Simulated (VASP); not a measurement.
# AlPt3 (Pm-3m) in VASP: a series of runs

The runs below take AlPt3 through single point, relaxation of cell and atoms, with PBEsol.

Everything below comes from runs of VASP 6.6.1. Logs are shortened: lines on timing, memory, paths and dates and some standing lists are left out, and cuts for length are marked.

**1. The crystal as given**

The structure is cubic, space group Pm-3m (No. 221). Conventional cell: a = 3.874 Å, b = 3.874 Å, c = 3.874 Å, α = 90.00°, β = 90.00°, γ = 90.00°. Al (site symmetry m-3m) has 12 Pt at 2.74 Å as nearest neighbours. Pt (site symmetry 4/mmm) has 4 Al at 2.74 Å and 8 Pt at 2.74 Å as nearest neighbours.

The cell comes from a database or a generator and needn't be the stable form of this composition.

**2. Single point, PBEsol**

INCAR reads:

```
SYSTEM = AlPt3
PREC     = Accurate       ! precision mode
ENCUT    = 520            ! plane-wave cutoff, eV
EDIFF    = 1E-7           ! SCF threshold, eV
ISMEAR   = 0              ! smearing method
SIGMA    = 0.1            ! smearing width, eV
LREAL    = .FALSE.        ! projectors in reciprocal space
LASPH    = .TRUE.         ! aspherical terms in the spheres
NELM     = 100            ! most SCF steps
ALGO     = Normal         ! electronic algorithm
ISIF     = 2              ! what is computed and relaxed
LWAVE    = .FALSE.        ! write WAVECAR
LCHARG   = .TRUE.         ! write CHGCAR
GGA      = PS             ! functional
LELF     = .TRUE.         ! ELF
LVHAR    = .TRUE.       
NBANDS   = 24             ! bands
```

KPOINTS reads:

```
regular mesh
0
G
  12 12 12
  0 0 0
```

POSCAR reads:

```
AlPt3
1.0
    3.8739918259      0.0000000000      0.0000000000
    0.0000000000      3.8739918259      0.0000000000
    0.0000000000      0.0000000000      3.8739918259
Al Pt
1 3
Direct
    0.0000000000      0.0000000000      0.0000000000
    0.0000000000      0.5000000000      0.5000000000
    0.5000000000      0.5000000000      0.0000000000
    0.5000000000      0.0000000000      0.5000000000
```

Potentials or basis: VASP PAW PBE potentials, release 64 (Al, Pt).

On the command line:

```sh
$ cat potpaw_PBE.64/Al/POTCAR potpaw_PBE.64/Pt/POTCAR > POTCAR
$ mpirun -np 1 vasp_std > vasp.out
```

OUTCAR:

```text
SYSTEM = AlPt3
   PREC = Accurate
   ENCUT = 520
   EDIFF = 1E-7
   ISMEAR = 0
   LREAL = .FALSE.
   LASPH = .TRUE.
   NELM = 100
   ISIF = 2
   GGA = PS

 ion  position               nearest neighbor table
   1  0.000  0.000  0.000-   2 2.74   3 2.74   4 2.74   2 2.74   4 2.74   2 2.74   3 2.74   2 2.74
                             3 2.74   4 2.74   4 2.74   3 2.74
   2  0.000  0.500  0.500-   1 2.74   3 2.74   4 2.74   1 2.74   3 2.74   1 2.74   4 2.74   1 2.74
                             3 2.74   4 2.74   3 2.74   4 2.74
   3  0.500  0.500  0.000-   1 2.74   2 2.74   4 2.74   2 2.74   4 2.74   1 2.74   4 2.74   4 2.74
                             1 2.74   2 2.74   2 2.74   1 2.74
   4  0.500  0.000  0.500-   1 2.74   2 2.74   3 2.74   1 2.74   3 2.74   2 2.74   3 2.74   3 2.74
                             1 2.74   2 2.74   1 2.74   2 2.74

  LATTYP: Found a simple cubic cell.
 ALAT       =     3.8739918259

  Lattice vectors:

 A1 = (   3.8739918259,   0.0000000000,   0.0000000000)
 A2 = (   0.0000000000,   3.8739918259,   0.0000000000)
 A3 = (   0.0000000000,   0.0000000000,   3.8739918259)

Analysis of symmetry for initial positions (statically):
=====================================================================
 Subroutine PRICEL returns:
 Original cell was already a primitive cell.

 Routine SETGRP: Setting up the symmetry group for a
 simple cubic supercell.

 Subroutine GETGRP returns: Found 48 space group operations
 (whereof 48 operations were pure point group operations)
 out of a pool of 48 trial point group operations.

The static configuration has the point symmetry O_h .

Analysis of symmetry for dynamics (positions and initial velocities):
=====================================================================
 Subroutine PRICEL returns:
 Original cell was already a primitive cell.

 Routine SETGRP: Setting up the symmetry group for a
 simple cubic supercell.

 Subroutine GETGRP returns: Found 48 space group operations
 (whereof 48 operations were pure point group operations)
 out of a pool of 48 trial point group operations.

The dynamic configuration has the point symmetry O_h .

 Subroutine INISYM returns: Found 48 space group operations
 (whereof 48 operations are pure point group operations),
 and found     1 'primitive' translations

----------------------------------------------------------------------------------------

                                     Primitive cell

  volume of cell :      58.1401

  direct lattice vectors                    reciprocal lattice vectors
     3.873991826  0.000000000  0.000000000     0.258131675  0.000000000  0.000000000
     0.000000000  3.873991826  0.000000000     0.000000000  0.258131675  0.000000000
     0.000000000  0.000000000  3.873991826     0.000000000  0.000000000  0.258131675

  length of vectors
     3.873991826  3.873991826  3.873991826     0.258131675  0.258131675  0.258131675

  position of ions in fractional coordinates (direct lattice)
     0.000000000  0.000000000  0.000000000
     0.000000000  0.500000000  0.500000000
     0.500000000  0.500000000  0.000000000
     0.500000000  0.000000000  0.500000000

  ion indices of the primitive-cell ions
   primitive index   ion index
                 1           1
                 2           2
                 3           3
                 4           4

----------------------------------------------------------------------------------------

 KPOINTS: regular mesh

Automatic generation of k-mesh.
 Grid dimensions read from file:
 generate k-points for:   12   12   12

 Generating k-lattice:

  Cartesian coordinates                     Fractional coordinates (reciprocal lattice)
     0.021510973  0.000000000  0.000000000     0.083333333  0.000000000  0.000000000
     0.000000000  0.021510973  0.000000000     0.000000000  0.083333333  0.000000000
     0.000000000  0.000000000  0.021510973     0.000000000  0.000000000  0.083333333

  Length of vectors
     0.021510973  0.021510973  0.021510973

  Shift w.r.t. Gamma in fractional coordinates (k-lattice)
     0.000000000  0.000000000  0.000000000

 Subroutine IBZKPT returns following result:
 ===========================================

 Found     84 irreducible k-points:

 Following reciprocal coordinates:
            Coordinates               Weight
  0.000000  0.000000  0.000000      1.000000
  0.083333  0.000000  0.000000      6.000000
  0.166667  0.000000  0.000000      6.000000
  0.250000  0.000000  0.000000      6.000000
  0.333333  0.000000  0.000000      6.000000
  0.416667  0.000000  0.000000      6.000000
[... 16 lines left out ...]
  0.333333  0.333333  0.000000     12.000000
  0.416667  0.333333  0.000000     24.000000
 [... further k-points ...]
   k-points           NKPTS =     84   k-points in BZ     NKDIM =     84   number of bands    NBANDS=     24
   number of dos      NEDOS =    301   number of ions     NIONS =      4
   total plane-waves  NPLWV =  27000
   dimension x,y,z NGX =    30 NGY =   30 NGZ =   30
   dimension x,y,z NGXF=    60 NGYF=   60 NGZF=   60
   ions per type =               1   3
   NGX,Y,Z   is equivalent  to a cutoff of  12.87, 12.87, 12.87 a.u.
   NGXF,Y,Z  is equivalent  to a cutoff of  25.75, 25.75, 25.75 a.u.
 SYSTEM =  AlPt3
   PREC   = accura    normal or accurate (medium, high low for compatibility)
   ISTART =      0    job   : 0-new  1-cont  2-samecut
   ICHARG =      2    charge: 1-file 2-atom 10-const
   ISPIN  =      1    spin polarized calculation?
   LNONCOLLINEAR =      F non collinear calculations
   LSORBIT =      F    spin-orbit coupling
   LASPH  =      T    aspherical Exc in radial PAW
   ENCUT  =  520.0 eV  38.22 Ry    6.18 a.u.   7.20  7.20  7.20*2*pi/ulx,y,z
   NELM   =    100;   NELMIN=  2; NELMDL= -5     # of ELM steps
   EDIFF  = 0.1E-06   stopping-criterion for ELM
   LREAL  =      F    real-space projection
   EDIFFG = 0.1E-05   stopping-criterion for IOM
   NSW    =      0    number of steps for IOM
   IBRION =     -1    ionic relax: 0-MD 1-quasi-New 2-CG
   NFREE  =      0    steps in history (QN), initial steepest desc. (CG)
   ISIF   =      2    stress and relaxation
   ISYM   =      2    0-nonsym 1-usesym 2-fastsym
   POTIM  = 0.5000    time-step for ionic-motion
   TEBEG  =    0.0;   TEEND  =   0.0 temperature during run
   PSTRESS=    0.0 pullay stress
   NELECT =      33.0000    total number of electrons
   NUPDOWN=      -1.0000    fix difference up-down
   EMIN   =  10.00;   EMAX   =-10.00  energy-range for DOS
   EFERMI =   0.00;   METHOD = LEGACY
   ISMEAR =     0;   SIGMA  =   0.10  broadening in eV -4-tet -1-fermi 0-gaus
   EFERMI_NEDOS =   21; number of points for ismear=-14 and -15
   IALGO  =     38    algorithm
   IMIX   =      4    mixing-type and parameters
     AMIX     =   0.40;   BMIX     =  1.00
     AMIX_MAG =   1.60;   BMIX_MAG =  1.00
  volume/ion in A,a.u.               =      14.54        98.09
  Fermi-wavevector in a.u.,A,eV,Ry     =   1.355462  2.561452 24.997686  1.837278
  Thomas-Fermi vector in A             =   2.482548
   LORBIT       =      0    0 simple, 1 ext, 2 COOP (PROOUT), +10 PAW based schemes
   GGA     = PS    functional components
   LHFCALC =     F    Hartree Fock is set to
   AEXX    =    0.0000 exact exchange contribution
   IVDW    =     0    specifies the selected vdW correction
   LEPSILON=     F    determine dielectric tensor
   LRPA    =     F    only Hartree local field effects (RPA)
 non-spin polarized calculation
 Gauss-broadening in eV      SIGMA  =   0.10
  energy-cutoff  :      520.00
  volume of cell :       58.14
 maximum number of plane-waves:      1596
 NGX is ok and might be reduce to    30
   NGX = 15   NGY = 15   NGZ = 15

 number of electron      32.9999992 magnetization

 Free energy of the ion-electron system (eV)
  ---------------------------------------------------
  ext. energy  EPLUGINS =         0.00000000
  ---------------------------------------------------
  free energy    TOTEN  =       -27.81714108 eV

  energy without entropy =      -27.80071941  energy(sigma->0) =      -27.80893024

 E-fermi :  10.9637     XC(G=0): -13.0659

 val. band max:       10.9598127842   @ k =   0.4167   0.1667   0.0000
 cond. band min:      10.9677633901   @ k =   0.2500   0.1667   0.1667
 fundamental gap:      0.0079506058
 Fermi energy:        10.9636601196

 k-point     1 :       0.0000    0.0000    0.0000
  band No.  band energies     occupation
      1       0.1207      2.00000
      2       3.4951      2.00000
      3       4.8861      2.00000
      4       4.8861      2.00000
      5       4.8864      2.00000
      6       4.8864      2.00000
[... 16 lines left out ...]
     23      20.0024      0.00000
     24      20.0024      0.00000

 k-point     2 :       0.0833    0.0000    0.0000
  band No.  band energies     occupation
      1       0.2090      2.00000
      2       3.5554      2.00000
      3       4.8699      2.00000
      4       4.9128      2.00000
      5       4.9304      2.00000
      6       4.9304      2.00000
[... 16 lines left out ...]
     23      20.0817      0.00000
     24      20.0817      0.00000

 k-point     3 :       0.1667    0.0000    0.0000
  band No.  band energies     occupation
      1       0.4707      2.00000
      2       3.7256      2.00000
      3       4.8086      2.00000
      4       4.9885      2.00000
      5       5.0593      2.00000
      6       5.0593      2.00000
[... 16 lines left out ...]
     23      20.1140      0.00000
     24      20.1140      0.00000
[... 514 lines left out ...]
 k-point    23 :       0.3333    0.3333    0.0000
  band No.  band energies     occupation
      1       2.6046      2.00000
      2       4.6964      2.00000
      3       4.8705      2.00000
      4       5.4272      2.00000
      5       5.6528      2.00000
      6       5.8904      2.00000
[... 16 lines left out ...]
     23      20.1597      0.00000
     24      20.8664      0.00000

 k-point    24 :       0.4167    0.3333    0.0000
  band No.  band energies     occupation
      1       3.1623      2.00000
      2       4.3635      2.00000
      3       4.9627      2.00000
      4       5.5586      2.00000
      5       5.7636      2.00000
      6       6.0563      2.00000
[... 16 lines left out ...]
     23      20.0066      0.00000
     24      20.8262      0.00000

 [... further k-points ...]

------------------------ aborting loop because EDIFF is reached ----------------------------------------

  FORCE on cell =-STRESS in cart. coord.  units (eV):
  Direction    XX          YY          ZZ          XY          YZ          ZX
  --------------------------------------------------------------------------------------
  -------------------------------------------------------------------------------------
  Total       -0.1084056     -0.1084056     -0.1084056      0.0000000      0.0000000      0.0000000
  in kB       -2.9873505     -2.9873505     -2.9873505      0.0000000      0.0000000      0.0000000
  external PRESSURE =      -2.9873505 kB  Pullay stress =       0.0000000 kB

 VOLUME and BASIS-vectors are now :
 -----------------------------------------------------------------------------
  energy-cutoff  :      520.00
  volume of cell :       58.14
      direct lattice vectors                 reciprocal lattice vectors
     3.873991826  0.000000000  0.000000000     0.258131675  0.000000000  0.000000000
     0.000000000  3.873991826  0.000000000     0.000000000  0.258131675  0.000000000
     0.000000000  0.000000000  3.873991826     0.000000000  0.000000000  0.258131675

 POSITION                                       TOTAL-FORCE (eV/Angst)
 -----------------------------------------------------------------------------------
      0.00000      0.00000      0.00000         0.000000      0.000000      0.000000
      0.00000      1.93700      1.93700         0.000000      0.000000      0.000000
      1.93700      1.93700      0.00000         0.000000      0.000000      0.000000
      1.93700      0.00000      1.93700         0.000000      0.000000      0.000000
 -----------------------------------------------------------------------------------
    total drift:                                0.000000      0.000000     -0.000000

  FREE ENERGIE OF THE ION-ELECTRON SYSTEM (eV)
  ---------------------------------------------------
  free  energy   TOTEN  =       -27.8171410759 eV

  energy  without entropy=      -27.8007194125  energy(sigma->0) =      -27.80893024
```

Wall time 61 s (1 thread of Intel Xeon 6975P-C (Granite Rapids), shared host); peak memory 0.24 GiB.

What came out:

```yaml
Free_energy: -27.8171 eV
Pressure: -0.3 GPa
Band_gap_on_the_k_mesh: none (metal or under the smearing width)
```

Caveat: the PAW data sets were made with another functional, which shifts forces and pressure a little. Spin-orbit coupling is left out, which matters for the levels of Pt.

(Part 1 of 2 ends here.)
